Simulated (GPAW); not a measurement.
# PbSe (Clausthalite) (Fm-3m) in GPAW: settings compared

Aim: see how the results for PbSe (Clausthalite) move with the level of theory and the settings. Levels: M06-L, LDA, revPBE+D4. Tasks: equation of state, band structure.

Everything below comes from runs of GPAW 26.7.0. Logs are shortened: lines on timing, memory, paths and dates and some standing lists are left out, and cuts for length are marked. The log counts tension as positive stress, the text compression.

## Step 1: The crystal as given

Symmetry: Fm-3m, No. 225, cubic system. The conventional cell has a = 6.121 Å, b = 6.121 Å, c = 6.121 Å, α = 90.00°, β = 90.00°, γ = 90.00°. Pb (site symmetry m-3m) is surrounded by 6 Se at 3.06 Å. Se (site symmetry m-3m) is surrounded by 6 Pb at 3.06 Å.

## Step 2: Equation of state, M06-L

Contents of run.py:

```python
from ase.eos import EquationOfState
from ase.io import Trajectory, read
from ase.units import GPa
from gpaw import GPAW, PW

atoms = read('PbSe.cif')

traj = Trajectory('eos.traj', 'w')
volumes, energies = [], []
for x in [0.94, 0.96, 0.98, 1.0, 1.02, 1.04, 1.06]:
    a = atoms.copy()
    a.set_cell(atoms.cell * x**(1 / 3), scale_atoms=True)
    calc = GPAW(mode=PW(600),
                xc='M06-L',
                kpts={'size': (6, 6, 6), 'gamma': True},
                occupations={'name': 'fermi-dirac', 'width': 0.05},
                nbands=19,
                convergence={'density': 1e-05, 'energy': 1e-05},
                maxiter=150,
                txt=f'eos-{x:.2f}.txt')
    a.calc = calc
    energies.append(a.get_potential_energy(force_consistent=True))
    volumes.append(a.get_volume())
    p = -a.get_stress()[:3].mean() / GPa
    calc.write(f'eos-{x:.2f}.gpw')
    traj.write(a)
    print(f'{x:.2f} {volumes[-1]:10.4f} A^3 {energies[-1]:14.6f} eV {p:9.3f} GPa', flush=True)

v0, e0, B = EquationOfState(volumes, energies, eos='birchmurnaghan').fit()
print(f'V0 = {v0:.4f} A^3, E0 = {e0:.6f} eV, B0 = {B / GPa:.2f} GPa')
```

Contents of PbSe.cif:

```cif
data_PbSe
_cell_length_a 4.32841274
_cell_length_b 4.32841274
_cell_length_c 4.32841274
_cell_angle_alpha 60.00000000
_cell_angle_beta 60.00000000
_cell_angle_gamma 60.00000000
_space_group_name_H-M_alt 'P1'
_space_group_name_Hall 'P 1'
_space_group_IT_number 1
loop_
_space_group_symop_operation_xyz
'x,y,z'
loop_
_atom_site_label
_atom_site_type_symbol
_atom_site_symmetry_multiplicity
_atom_site_Wyckoff_symbol
_atom_site_fract_x
_atom_site_fract_y
_atom_site_fract_z
_atom_site_occupancy
Pb1 Pb 1 a 0.0000000000 0.0000000000 0.0000000000 1
Se1 Se 1 a 0.5000000000 0.5000000000 0.5000000000 1
```

Potentials or basis: GPAW PAW data sets (gpaw-data 1.2.1), pw.

Started as:

```console
$ OMP_NUM_THREADS=1 python run.py
```

What it wrote:

```text
__  _  _
 | _ |_)|_||  |
 |__||  | ||/\| - 26.7.0

Input parameters:
  mode=PW(ecut=600.0),
  convergence={'density': 1e-05, 'energy': 1e-05},
  kpts=MonkhorstPack(size=(6, 6, 6), gamma=True),
  maxiter=150,
  nbands=19,
  occupations=Occupations(name='fermi-dirac', width=0.05),
  xc=XC(name='M06-L')

Diagonalizing LCAO Hamiltonian
Converting LCAO to pw mode

                   Se

       Pb

Atoms  # Å, Bohr magnetons
|   | symbol |        x |        y |        z |    initial magnetic moments |
|---|--------|----------|----------|----------|-----------------------------|
| 0 |     Pb | 0.000000 | 0.000000 | 0.000000 | ( 0.0000,  0.0000,  0.0000) |
| 1 |     Se | 4.240053 | 2.447996 | 1.730994 | ( 0.0000,  0.0000,  0.0000) |

Unit cell  # Å
| periodic |        x |        y |        z |  lengths |    angles |
|----------|----------|----------|----------|----------|-----------|
|      yes | 4.240053 | 0.000000 | 0.000000 | 4.240053 | 60.000000 |
|      yes | 2.120026 | 3.671994 | 0.000000 | 4.240053 | 60.000000 |
|      yes | 2.120026 | 1.223998 | 3.461989 | 4.240053 | 60.000000 |

Number of symmetries: 48
Symmetry operations  # r_c * U_cc + t_c -> r_c
|    | kind |            matrix            |
|----|------|------------------------------|
|  0 |  σ   |  1, 0, 0,  1, 0,-1,  1,-1, 0 |
|  1 |  C2  |  1, 0, 0,  1,-1, 0,  1, 0,-1 |
|  2 |  E   |  1, 0, 0,  0, 1, 0,  0, 0, 1 |
|  3 |  σ   |  1, 0, 0,  0, 0, 1,  0, 1, 0 |
|  4 |  C4  |  1, 0,-1,  1, 0, 0,  1,-1, 0 |
|  5 |  S6  |  1, 0,-1,  1,-1, 0,  1, 0, 0 |
|  6 |  σ   |  1, 0,-1,  0, 1,-1,  0, 0,-1 |
|  7 |  C3  |  1, 0,-1,  0, 0,-1,  0, 1,-1 |
|  8 |  S6  |  1,-1, 0,  1, 0, 0,  1, 0,-1 |
|  9 |  C4  |  1,-1, 0,  1, 0,-1,  1, 0, 0 |
| 10 |  C3  |  1,-1, 0,  0,-1, 1,  0,-1, 0 |
| 11 |  σ   |  1,-1, 0,  0,-1, 0,  0,-1, 1 |
| 12 |  σ   |  0, 1, 0,  1, 0, 0,  0, 0, 1 |
| 13 |  C4  |  0, 1, 0,  0, 1,-1, -1, 1, 0 |
| 14 |  C3  |  0, 1, 0,  0, 0, 1,  1, 0, 0 |
| 15 |  S6  |  0, 1, 0, -1, 1, 0,  0, 1,-1 |
| 16 |  C2  |  0, 1,-1,  1, 0,-1,  0, 0,-1 |
| 17 |  σ   |  0, 1,-1,  0, 1, 0, -1, 1, 0 |
| 18 |  S4  |  0, 1,-1,  0, 0,-1,  1, 0,-1 |
| 19 |  C4  |  0, 1,-1, -1, 1, 0,  0, 1, 0 |
| 20 |  C3  |  0, 0, 1,  1, 0, 0,  0, 1, 0 |
| 21 |  σ   |  0, 0, 1,  0, 1, 0,  1, 0, 0 |
| 22 |  S6  |  0, 0, 1,  0,-1, 1, -1, 0, 1 |
| 23 |  C4  |  0, 0, 1, -1, 0, 1,  0,-1, 1 |
| 24 |  S4  |  0, 0,-1,  1, 0,-1,  0, 1,-1 |
| 25 |  C3  |  0, 0,-1,  0, 1,-1,  1, 0,-1 |
| 26 |  C2  |  0, 0,-1,  0,-1, 0, -1, 0, 0 |
| 27 |  S6  |  0, 0,-1, -1, 0, 0,  0,-1, 0 |
| 28 |  S4  |  0,-1, 1,  1,-1, 0,  0,-1, 0 |
| 29 |  C4  |  0,-1, 1,  0, 0, 1, -1, 0, 1 |
| 30 |  C2  |  0,-1, 1,  0,-1, 0,  1,-1, 0 |
| 31 |  σ   |  0,-1, 1, -1, 0, 1,  0, 0, 1 |
| 32 |  C3  |  0,-1, 0,  1,-1, 0,  0,-1, 1 |
| 33 |  S6  |  0,-1, 0,  0, 0,-1, -1, 0, 0 |
| 34 |  S4  |  0,-1, 0,  0,-1, 1,  1,-1, 0 |
| 35 |  C2  |  0,-1, 0, -1, 0, 0,  0, 0,-1 |
| 36 |  C2  | -1, 1, 0,  0, 1, 0,  0, 1,-1 |
| 37 |  S6  | -1, 1, 0,  0, 1,-1,  0, 1, 0 |
| 38 |  S4  | -1, 1, 0, -1, 0, 1, -1, 0, 0 |
| 39 |  C3  | -1, 1, 0, -1, 0, 0, -1, 0, 1 |
| 40 |  S6  | -1, 0, 1,  0, 0, 1,  0,-1, 1 |
| 41 |  C2  | -1, 0, 1,  0,-1, 1,  0, 0, 1 |
| 42 |  C3  | -1, 0, 1, -1, 1, 0, -1, 0, 0 |
| 43 |  S4  | -1, 0, 1, -1, 0, 0, -1, 1, 0 |
[... 68 lines left out ...]
    |   6s |  2.000 |     -11.969 |    1.259 |
    |   6p |  2.000 |      -3.506 |    1.275 |
    |   5d | 10.000 |     -21.211 |    1.217 |
    |    s |        |      15.243 |    1.259 |
    |    p |        |      23.705 |    1.275 |
    |    d |        |       6.001 |    1.217 |

    Using partial waves for Pb as LCAO basis

  Se:
    name:    Selenium
    Z:       34.0
    valence: 6
    core:    28
    charge:  0.0  # [|e|]
    compensation charges:
      type: gauss
      rc: 0.27  # [Å]
      lmax: 2
    cutoffs:
      filter: 1.77  # [Å]
      core: 2.67  # [Å]
    projectors
    | kind |    occ | energy [eV] | rcut [Å] |
    |------|--------|-------------|----------|
    |   4s |  2.000 |     -17.277 |    0.847 |
    |   4p |  4.000 |      -6.512 |    1.005 |
    |    s |        |       9.935 |    0.847 |
    |    p |        |      20.699 |    1.005 |
    |    d |        |       0.000 |    0.847 |

    Using partial waves for Se as LCAO basis

Reference energy: -633377.995495  # eV

eigensolver:
  PPCG
  Converge bands: occupied
  niter=2

density mixing:
  MSR1-Mixer
  Pratt-step length: 0.05
  Maximum mixing coefficient: 0.75
  Old densities: 10
  SVD Regularization: 0.005
  Good broyden scale: 1.0
  Trust region scale: 1.0
  Backstep threshold: 4.0
  History deletion threshold: 6.0
  Fourier metric: weight=20.0, sigma=0.015

occupation numbers:
  Fermi-Dirac:
    width: 0.0500  # eV

poisson solver:
  ecut: 4800.0  # eV

xc functional:
  name: M06-L with 2 nearest neighbor stencil

convergence criteria:
- Maximum integral of absolute [dens]ity change: 1e-05 electrons / valence electron
- Maximum [total energy] change in last 3 cyles: 1e-05 eV / valence electron
- Maximum integral of absolute [eigenst]ate change: 4e-08 eV^2 / valence electron
maximum number of iterations: 150

SCF iterations
|iter     | |      energy | eigst |  dens |
|---------|-|-------------|-------|-------|
|iter:   1| |   -9.886757 | +1.34 |       |
|iter:   2| |  -19.415009 | +0.35 | -1.18 |
|iter:   3| |  -19.657712 | -0.97 | -1.26 |
|iter:   4| |  -19.700357 | -2.40 | -1.56 |
|iter:   5| |  -19.654873 | -2.46 | -1.70 |
|iter:   6| |  -19.651783 | -2.81 | -2.13 |
|iter:   7| |  -19.668702 | -2.74 | -2.39 |
|iter:   8| |  -19.661075 | -3.49 | -2.76 |
|iter:   9| |  -19.659623 | -4.08 | -3.02 |
|iter:  10| |  -19.660624 | -4.26 | -3.29 |
|iter:  11| |  -19.659778 | -4.53 | -3.66 |
|iter:  12| |  -19.659739 | -5.02 | -3.99 |
|iter:  13| |  -19.659729c| -5.87 | -4.25 |
|iter:  14| |  -19.659726c| -6.72 | -4.65 |
|iter:  15| |  -19.659726c| -7.86c| -5.17c|

Converged in 15 steps
Energy contributions relative to reference atoms: (reference = -633377.995495)

Energy contributions:
  Kinetic:          60.739499
  Coulomb:         -58.806035
  Zero:              1.173479
  External:          0.000000
  Xc:              -22.765414
  Entropy:          -0.002511
  Spinorbit:         0.000000
  ----------------------------
  Free energy:     -19.660981
  Extrapolated:    -19.659726

dipole moment: (-35.580771, -20.542568, -14.525789)  # |e|*Ang

Fermi level: 7.322
Eigenvalues  # (at kpt = [0.000, 0.000, 0.000])
| band index |      eig [eV] | occ [0-2] |
|------------|---------------|-----------|
|          0 |       -10.557 |     2.000 |
|        ... |               |           |
|          2 |       -10.557 |     2.000 |
|          3 |       -10.554 |     2.000 |
|          4 |       -10.554 |     2.000 |
|          5 |        -7.373 |     2.000 |
|          6 |         1.153 |     2.000 |
|          7 |         4.965 |     2.000 |
[... 9 lines left out ...]
|         17 |        15.281 |     0.000 |
|         18 |        16.798 |     0.000 |

Gap: 0.035 eV
Transition (v -> c):
  (s=0, k=15, n=9, [0.50, 0.50, 0.50]) -> (s=0, k=15, n=10, [0.50, 0.50, 0.50])
No difference between direct/indirect transitions

Stress tensor  # eV/Ang^3
|         x |         y |         z |
|-----------|-----------|-----------|
| -0.058719 |  0.000000 |  0.000000 |
|  0.000000 | -0.058719 | -0.000000 |
|  0.000000 | -0.000000 | -0.058719 |

# Writing to eos-0.94.gpw (mode='')
```

Run time: 6 min. Hardware: 1 thread of Intel Xeon Platinum 8375C at 2.90GHz (Ice Lake), shared host; peak memory 0.94 GiB.

What came out:

```yaml
Equilibrium_volume: "31.52 Å³/atom (rough: see the caveat)"
Bulk_modulus: 48 GPa (rough)
```

Energy against volume, from the lowest point:
```csv
volume (Å³/atom),energy (meV/atom)
26.951,114.68
27.524,83.83
28.097,58.03
28.671,37.13
29.244,20.69
29.818,8.47
30.391,0.00
```

Caveat: the minimum lies near or beyond the end of the volumes run; the PAW data sets were made with another functional, which shifts forces and pressure a little. The run has no spin-orbit coupling, so splittings on Pb are missing.

## Step 3: Band structure, LDA

Contents of run.py:

```python
import spglib
from ase import Atoms
from ase.dft.bandgap import bandgap
from ase.io import read, write
from ase.units import GPa
from gpaw import GPAW, PW

atoms = read('PbSe.cif')
cell, positions, numbers = spglib.find_primitive(
    (atoms.cell[:], atoms.get_scaled_positions(), atoms.numbers), symprec=1e-4)
atoms = Atoms(numbers, cell=cell, scaled_positions=positions, pbc=True)

calc = GPAW(mode=PW(800),
            xc='LDA',
            kpts={'size': (6, 6, 6), 'gamma': True},
            occupations={'name': 'fermi-dirac', 'width': 0.05},
            setups='hgh',
            nbands=-9,
            convergence={'density': 1e-05, 'energy': 1e-05},
            maxiter=150,
            txt='gpaw.txt')
atoms.calc = calc
energy = atoms.get_potential_energy()
forces = atoms.get_forces()
stress = atoms.get_stress()
calc.write('gs.gpw')
write('result.traj', atoms)
print(f'Energy: {energy:.6f} eV')
print('Forces (eV/A):')
print(forces.round(4))
print('Stress (GPa):', (stress / GPa).round(3))
print('Fermi level:', round(calc.get_fermi_level(), 4), 'eV')
print(f'Gap: {bandgap(calc)[0]:.4f} eV, direct: {bandgap(calc, direct=True)[0]:.4f} eV')

path = atoms.cell.bandpath('GXWKGLUWLK,UX', npoints=60, eps=1e-4)
bs_calc = calc.fixed_density(kpts=path, symmetry='off', nbands=-20,
                             convergence={'bands': 'CBM+6.0', 'eigenstates': 1e-6}, txt='bands.txt')
bs = bs_calc.band_structure()
bs.write('bs.json')
print(f'Gap on the path: {bandgap(bs_calc)[0]:.4f} eV')
```

Contents of PbSe.cif:

```cif
data_PbSe
_cell_length_a 6.12130000
_cell_length_b 6.12130000
_cell_length_c 6.12130000
_cell_angle_alpha 90.00000000
_cell_angle_beta 90.00000000
_cell_angle_gamma 90.00000000
_space_group_name_H-M_alt 'Fm-3m'
_space_group_name_Hall '-F 4 2 3'
_space_group_IT_number 225
loop_
_space_group_symop_operation_xyz
'x,y,z'
'-x,-y,-z'
'-y,x,z'
'y,-x,-z'
'-x,-y,z'
'x,y,-z'
'y,-x,z'
'-y,x,-z'
'x,-y,-z'
'-x,y,z'
'-y,-x,-z'
'y,x,z'
'-x,y,-z'
'x,-y,z'
'y,x,-z'
'-y,-x,z'
'z,x,y'
'-z,-x,-y'
'z,-y,x'
'-z,y,-x'
'z,-x,-y'
'-z,x,y'
'z,y,-x'
'-z,-y,x'
'-z,x,-y'
'z,-x,y'
'-z,-y,-x'
'z,y,x'
'-z,-x,y'
'z,x,-y'
'-z,y,x'
'z,-y,-x'
'y,z,x'
'-y,-z,-x'
'x,z,-y'
'-x,-z,y'
'-y,z,-x'
'y,-z,x'
'-x,z,y'
'x,-z,-y'
'-y,-z,x'
'y,z,-x'
'-x,-z,-y'
'x,z,y'
'y,-z,-x'
'-y,z,x'
'x,-z,y'
'-x,z,-y'
'x,y+1/2,z+1/2'
'-x,-y+1/2,-z+1/2'
'-y,x+1/2,z+1/2'
[... 62 lines left out ...]
'-z+1/2,-x,-y+1/2'
'z+1/2,-y,x+1/2'
'-z+1/2,y,-x+1/2'
'z+1/2,-x,-y+1/2'
'-z+1/2,x,y+1/2'
'z+1/2,y,-x+1/2'
'-z+1/2,-y,x+1/2'
'-z+1/2,x,-y+1/2'
'z+1/2,-x,y+1/2'
'-z+1/2,-y,-x+1/2'
'z+1/2,y,x+1/2'
'-z+1/2,-x,y+1/2'
'z+1/2,x,-y+1/2'
'-z+1/2,y,x+1/2'
'z+1/2,-y,-x+1/2'
'y+1/2,z,x+1/2'
'-y+1/2,-z,-x+1/2'
'x+1/2,z,-y+1/2'
'-x+1/2,-z,y+1/2'
'-y+1/2,z,-x+1/2'
'y+1/2,-z,x+1/2'
'-x+1/2,z,y+1/2'
'x+1/2,-z,-y+1/2'
'-y+1/2,-z,x+1/2'
'y+1/2,z,-x+1/2'
'-x+1/2,-z,-y+1/2'
'x+1/2,z,y+1/2'
'y+1/2,-z,-x+1/2'
'-y+1/2,z,x+1/2'
'x+1/2,-z,y+1/2'
'-x+1/2,z,-y+1/2'
'x+1/2,y+1/2,z'
'-x+1/2,-y+1/2,-z'
'-y+1/2,x+1/2,z'
'y+1/2,-x+1/2,-z'
'-x+1/2,-y+1/2,z'
'x+1/2,y+1/2,-z'
'y+1/2,-x+1/2,z'
'-y+1/2,x+1/2,-z'
'x+1/2,-y+1/2,-z'
'-x+1/2,y+1/2,z'
'-y+1/2,-x+1/2,-z'
'y+1/2,x+1/2,z'
'-x+1/2,y+1/2,-z'
'x+1/2,-y+1/2,z'
'y+1/2,x+1/2,-z'
'-y+1/2,-x+1/2,z'
'z+1/2,x+1/2,y'
'-z+1/2,-x+1/2,-y'
'z+1/2,-y+1/2,x'
'-z+1/2,y+1/2,-x'
'z+1/2,-x+1/2,-y'
'-z+1/2,x+1/2,y'
'z+1/2,y+1/2,-x'
'-z+1/2,-y+1/2,x'
'-z+1/2,x+1/2,-y'
'z+1/2,-x+1/2,y'
'-z+1/2,-y+1/2,-x'
'z+1/2,y+1/2,x'
'-z+1/2,-x+1/2,y'
'z+1/2,x+1/2,-y'
'-z+1/2,y+1/2,x'
'z+1/2,-y+1/2,-x'
'y+1/2,z+1/2,x'
'-y+1/2,-z+1/2,-x'
'x+1/2,z+1/2,-y'
'-x+1/2,-z+1/2,y'
'-y+1/2,z+1/2,-x'
'y+1/2,-z+1/2,x'
'-x+1/2,z+1/2,y'
'x+1/2,-z+1/2,-y'
'-y+1/2,-z+1/2,x'
'y+1/2,z+1/2,-x'
'-x+1/2,-z+1/2,-y'
'x+1/2,z+1/2,y'
'y+1/2,-z+1/2,-x'
'-y+1/2,z+1/2,x'
'x+1/2,-z+1/2,y'
'-x+1/2,z+1/2,-y'
loop_
_atom_site_label
_atom_site_type_symbol
_atom_site_symmetry_multiplicity
_atom_site_Wyckoff_symbol
_atom_site_fract_x
_atom_site_fract_y
_atom_site_fract_z
_atom_site_occupancy
Pb1 Pb 4 a 0.0000000000 0.0000000000 0.0000000000 1
Se1 Se 4 b 0.5000000000 0.0000000000 0.0000000000 1
```

Potentials or basis: HGH pseudopotentials, pw.

Started as:

```console
$ OMP_NUM_THREADS=1 python run.py
```

Wall time 40 s (1 thread of Intel Xeon Platinum 8375C at 2.90GHz (Ice Lake), shared host); peak memory 0.3 GiB.

It converged, with:

```
Free energy             : -359.0857 eV
Pressure                : -3.3 GPa
Band gap on the k mesh  : 0.18 eV, direct
Band gap along the path : 0.18 eV, direct
```

Levels at the corners of the path, in eV from the valence-band top:
```
point  band 1  band 2  band 3  band 4  band 5  band 6  band 7  band 8  band 9
    Γ  -13.62   -6.42   -1.81   -1.81   -1.81    4.59    4.59    4.59    6.52
    X  -12.35   -7.49   -5.01   -3.21   -3.21    3.64    5.51    5.51    5.98
    W  -12.28   -8.11   -4.25   -4.25   -0.78    1.74    4.96    4.96    7.67
    K  -12.31   -8.13   -4.61   -2.73   -2.43    3.35    3.90    5.42    5.77
    Γ  -13.62   -6.42   -1.81   -1.81   -1.81    4.59    4.59    4.59    6.52
    L  -12.55   -8.89   -1.48   -1.48    0.00    0.18    1.59    1.59    8.48
    U  -12.31   -8.13   -4.61   -2.73   -2.43    3.35    3.90    5.42    5.77
    W  -12.28   -8.11   -4.25   -4.25   -0.78    1.74    4.96    4.96    7.67
    L  -12.55   -8.89   -1.48   -1.48    0.00    0.18    1.59    1.59    8.48
    K  -12.31   -8.13   -4.61   -2.73   -2.43    3.35    3.90    5.42    5.77
    U  -12.31   -8.13   -4.61   -2.73   -2.43    3.35    3.90    5.42    5.77
    X  -12.35   -7.49   -5.01   -3.21   -3.21    3.64    5.51    5.51    5.98
```

Caveat: spin-orbit coupling is left out, which as a rule narrows the gap of such compounds by several tenths of an eV; HGH potentials are hard and often keep d shells in the core, so these values are rough.

## Step 4: Equation of state, revPBE+D4

Contents of run.py:

```python
from ase.calculators.mixing import SumCalculator
from ase.eos import EquationOfState
from ase.io import Trajectory, read
from ase.units import GPa
from dftd4.ase import DFTD4
from gpaw import GPAW, PW

atoms = read('POSCAR')

traj = Trajectory('eos.traj', 'w')
volumes, energies = [], []
for x in [0.94, 0.96, 0.98, 1.0, 1.02, 1.04, 1.06]:
    a = atoms.copy()
    a.set_cell(atoms.cell * x**(1 / 3), scale_atoms=True)
    calc = GPAW(mode=PW(600),
                xc='revPBE',
                kpts={'size': (6, 6, 6), 'gamma': True},
                occupations={'name': 'fermi-dirac', 'width': 0.05},
                nbands=19,
                convergence={'density': 1e-05, 'energy': 1e-05},
                maxiter=150,
                txt=f'eos-{x:.2f}.txt')
    a.calc = SumCalculator([calc, DFTD4(method='revpbe')])
    energies.append(a.get_potential_energy())
    volumes.append(a.get_volume())
    p = -a.get_stress()[:3].mean() / GPa
    calc.write(f'eos-{x:.2f}.gpw')
    traj.write(a)
    print(f'{x:.2f} {volumes[-1]:10.4f} A^3 {energies[-1]:14.6f} eV {p:9.3f} GPa', flush=True)

v0, e0, B = EquationOfState(volumes, energies, eos='birchmurnaghan').fit()
print(f'V0 = {v0:.4f} A^3, E0 = {e0:.6f} eV, B0 = {B / GPa:.2f} GPa')
```

Contents of POSCAR:

```
PbSe
1.0
    0.0000000000      3.0606500000      3.0606500000
    3.0606500000      0.0000000000      3.0606500000
    3.0606500000      3.0606500000      0.0000000000
Pb Se
1 1
Direct
    0.0000000000      0.0000000000      0.0000000000
    0.5000000000      0.5000000000      0.5000000000
```

Potentials or basis: the program's PAW data sets (release 1.2.1) made for this functional, pw.

Started as:

```console
$ OMP_NUM_THREADS=1 python run.py
```

It took 59 s on 1 thread of Intel Xeon Platinum 8375C at 2.90GHz (Ice Lake), shared host; peak memory 0.26 GiB.

The run converged. Its results:

```yaml
Equilibrium_volume: "28.67 Å³/atom (rough: see the caveat)"
Bulk_modulus: 40 GPa (rough)
```

Energy against volume, from the lowest point:
```csv
volume (Å³/atom),energy (meV/atom)
26.951,18.11
27.524,7.90
28.097,1.98
28.671,0.00
29.244,1.47
29.818,5.54
30.391,9.32
```

Caveat: the fit is doubtful: noisy points or a state that changes with volume. The run has no spin-orbit coupling, so splittings on Pb are missing.
